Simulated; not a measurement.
# Calculated with an electronic-structure code: Sm₂SeO₂, single run

Launch command:

```bash
dft run input.yaml --threads 1 --pin off --max-ram 2560MiB --backend cpu --events-out ev --progress --plain --runs-dir out
```

input.yaml:

```yaml
crystal:
  lattice:
    - [3.96857034, 0.0, 0.0]
    - [-1.98428517, 3.43688731, 0.0]
    - [0.0, 0.0, 7.00479015]
  atoms:
    - { symbol: O, position: [0.3333, 0.6667, 0.62] }
    - { symbol: O, position: [0.6667, 0.3333, 0.38] }
    - { symbol: Se, position: [0.0, 0.0, 0.0] }
    - { symbol: Sm, position: [0.3333, 0.6667, 0.29], spin: 5.0 }
    - { symbol: Sm, position: [0.6667, 0.3333, 0.71], spin: 5.0 }
kpoints:
  mp_grid: { grid: [5, 5, 3], shift: [0, 0, 0] }
magnetization:
  spin_polarized: true
  spin_orbit: true
scf:
  occupations: { method: gaussian, width: 0.0381 }
  max_iter: 75
hamiltonian:
  pseudopotentials: { kind: nc }
  xc: pbe
basis:
  ecutwfc: 420
output:
  forces: true
  stress: true
  eigenvalues: true
```

Origin of the cell: a database entry, scaled a little.

Output:

```
Error: 2 input errors — fix all and re-run
  1. inconsistent input (magnetization.spin_orbit, magnetization.noncollinear): true requires noncollinear: true — spin–orbit coupling acts on 2-spinor wavefunctions; set both flags
  2. inconsistent input (magnetization.spin_orbit, hamiltonian.pseudopotentials.kind): true requires a fully-relativistic hamiltonian.pseudopotentials.kind (nc_fr or paw_fr), or kind: all_electron without datasets and paw, which then solves Dirac's equation on LAPW. paw_fr resolves this project's PAW files (source: dft) by j as it reads them
```

What is wrong with this input?

It holds spin-orbit coupling on scalar files: `magnetization` typed as { spin_polarized: true, spin_orbit: true }; `hamiltonian.pseudopotentials` typed as { kind: nc }. The program refused the input.

The run behind this (5 atoms in its input) lasted 0.03 s of wall time on one thread of Arm Neoverse V1. The host was shared, and the program was a development build.
